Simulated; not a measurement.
How much do the gradients of Mg₂MnAl₃S₈ depend on the method?

Cell: a Materials Project structure (computed, not necessarily an observed phase), taken as it stands.

```xyz
14
Lattice="6.2723 -3.6236 0.0000 6.2723 3.6236 0.0000 -4.1852 0.0000 5.9342" Properties=species:S:1:pos:R:3 pbc="T T T"
Mg    4.1784    0.0000    5.1903
Mg    4.1810    0.0000    0.7439
Mn    0.0000    0.0000    0.0000
Al    1.0435    1.8118    2.9671
Al   -2.0926    0.0000    2.9671
Al    1.0435   -1.8118    2.9671
S     3.0373   -1.9795    4.3550
S     1.8924    0.0000    1.5733
S    -0.0022    0.0000    4.2379
S     5.3221   -1.9795    1.5792
S     8.3616    0.0000    1.6963
S     3.0373    1.9795    4.3550
S     5.3221    1.9795    1.5792
S     6.4670    0.0000    4.3609
```

Atom numbers follow the list; atoms alike are taken as one site, whose name carries the number of the first.

First run. All values are calculated (DFT, PBE, plane waves and PAW, scalar-relativistic, collinear spin, 420 eV cutoff, Γ-centred 6×6×6 k-points, Fermi–Dirac smearing 0.05 eV), not measured. Start moments as typed (μB): 4 on each Mn, none on the rest.

```csv
site,atom,V_zz (10²¹ V/m²),η,m (μB)
Mg,1,-0.13,0.13,0.01
Mn,3,-0.63,0.06,3.60
Al4,4,-0.30,0.63,0.01
Al5,5,-0.29,0.65,0.01
S7,7,-1.85,0.90,-0.01
S8,8,1.90,1.00,-0.01
S9,9,-1.30,0.00,0.01
```

Second run. The same atoms and settings, except that a Hubbard term is added (U = 2.9 eV on Mn d).

Q: What does the second run give?

A: 

```csv
site,atom,V_zz,η,change of V_zz,m (μB)
Mg,1,-0.13,0.13,0.00,0.00
Mn,3,-0.88,0.00,-0.25,3.93
Al4,4,-0.32,0.44,-0.02,0.01
Al5,5,-0.32,0.45,-0.03,0.01
S7,7,-1.95,0.98,-0.10,-0.05
S8,8,2.12,0.90,+0.22,-0.05
S9,9,-1.29,0.00,+0.01,0.01
```

The largest change of V_zz is on Mn, from -0.63 to -0.88. Where |V_zz| stays above 0.1, η moves most on Al5, from 0.65 to 0.45. The absolute magnetisation of the cell goes from 4.3 to 4.8 μB.

The run finds no gap above 0.1 eV (a metal, or nearly one), so the gradients can move by 10 % or more with the k-mesh. All moments are parallel here, as the start or the cell imposes; many such compounds order antiparallel, where fields and spin densities carried over to other atoms largely cancel. The magnetic order is the one that the run reached from its start moments, not necessarily the measured one.
For the first run: Semilocal functionals can leave a metal where correlation in the d or f shell opens a gap in the real compound, and that would change the values at and beside Mn.
For the second run: The largest force is 0.3 eV/Å, so the atoms aren't at the calculated equilibrium and relaxing them would move these values. Semilocal functionals make gaps too small and can close them, so the real compound need not be a metal.

Timing: of two timed runs behind this (inputs of 14 atoms), the shorter took 3.7 min of wall time and the longer 5.1 min, on one thread of Arm Neoverse V2. Launch command: `dft run input.yaml --threads 1 --pin off --max-ram 3072MiB --backend cpu --events-out ev --progress --plain --runs-dir out`. The hosts were shared, so the times are rough. The program was a development build.
